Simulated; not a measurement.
Input of a run:

Contents of input.yaml:

```yaml
crystal:
  lattice:
    - [7.298, 0.0, 0.0]
    - [-3.649, 6.3202533968, 0.0]
    - [0.0, 0.0, 3.899]
  atoms:
    - { symbol: W, position: [0.0, 0.5, 0.0] }
    - { symbol: W, position: [0.5, 0.5, 0.0] }
    - { symbol: W, position: [0.5, 0.0, 0.0] }
    - { symbol: O, position: [0.424, 0.212, 0.0] }
    - { symbol: O, position: [0.212, 0.788, 0.0] }
    - { symbol: O, position: [0.788, 0.576, 0.0] }
    - { symbol: O, position: [0.576, 0.788, 0.0] }
    - { symbol: O, position: [0.788, 0.212, 0.0] }
    - { symbol: O, position: [0.212, 0.424, 0.0] }
    - { symbol: O, position: [0.0, 0.5, 0.5] }
    - { symbol: O, position: [0.5, 0.5, 0.5] }
    - { symbol: O, position: [0.5, 0.0, 0.5] }
hamiltonian:
  xc: pbesol
  pseudopotentials: { kind: paw }
  hubbard: { sites: [{ species: W, l: d, u_eff: 2.0 }] }
kpoints:
  mp_grid: { grid: [3, 3, 5] }
scf:
  occupations: { method: fermi_dirac, width: 0.05 }
output:
  forces: true
  stress: true
  eigenvalues: true
relax:
  f_tol: 0.01
  max_steps: 40
  cell: { stress_tol: 0.05 }
```

Potentials or basis: built-in PAW.

Launch:

```sh
$ dft run input.yaml --threads 4 --pin off --max-ram 11264MiB --backend cpu --events-out ev --progress --plain --runs-dir out
```

Task: Estimate the band gap on the k mesh.

Result: 0.82 eV, indirect (least direct gap 1.62 eV).

Task: What does it give for the space group after relaxing (to 0.05 Å)?

Result: P6/mmm (No. 191).

Task: Predict the relaxed volume.

Result: 14.98 Å³/atom.

Final structure:
```cif
data_structure
_symmetry_space_group_name_H-M 'P 1'
_symmetry_Int_Tables_number 1
_cell_length_a 7.3902
_cell_length_b 7.3902
_cell_length_c 3.8001
_cell_angle_alpha 90.000
_cell_angle_beta 90.000
_cell_angle_gamma 120.000
_cell_volume 179.73
loop_
_atom_site_label
_atom_site_type_symbol
_atom_site_fract_x
_atom_site_fract_y
_atom_site_fract_z
_atom_site_occupancy
W1 W 0.00000 0.50000 0.00000 1
W2 W 0.50000 0.50000 0.00000 1
W3 W 0.50000 0.00000 0.00000 1
O1 O 0.42901 0.21451 0.00000 1
O2 O 0.21451 0.78549 0.00000 1
O3 O 0.78549 0.57099 0.00000 1
O4 O 0.57099 0.78549 0.00000 1
O5 O 0.78549 0.21451 0.00000 1
O6 O 0.21451 0.42901 0.00000 1
O7 O 0.00000 0.50000 0.50000 1
O8 O 0.50000 0.50000 0.50000 1
O9 O 0.50000 0.00000 0.50000 1
```

Caveat: odd divisions of the mesh miss points on the zone boundary, where band edges often lie, so the gap on the mesh can be too wide; the plane-wave basis is chosen anew once the cell has moved, so the energies of steps on either side of that aren't comparable; the pressure holds a Pulay correction of +0.6 GPa for the finite cutoff; spin-orbit coupling is left out, which moves the levels of the heavy elements; the PAW data sets come from PBE, with cores solved anew for the run's functional, which leaves a small shift of forces and pressure. A k mesh can miss the band edges.

A run of the PBEsol+U cell relaxation behind this (12 atoms in its input) took 17 s of wall time on 4 threads of Arm Neoverse V1, with a peak memory of 0.62 GiB. The host was shared, and the program was a development build.
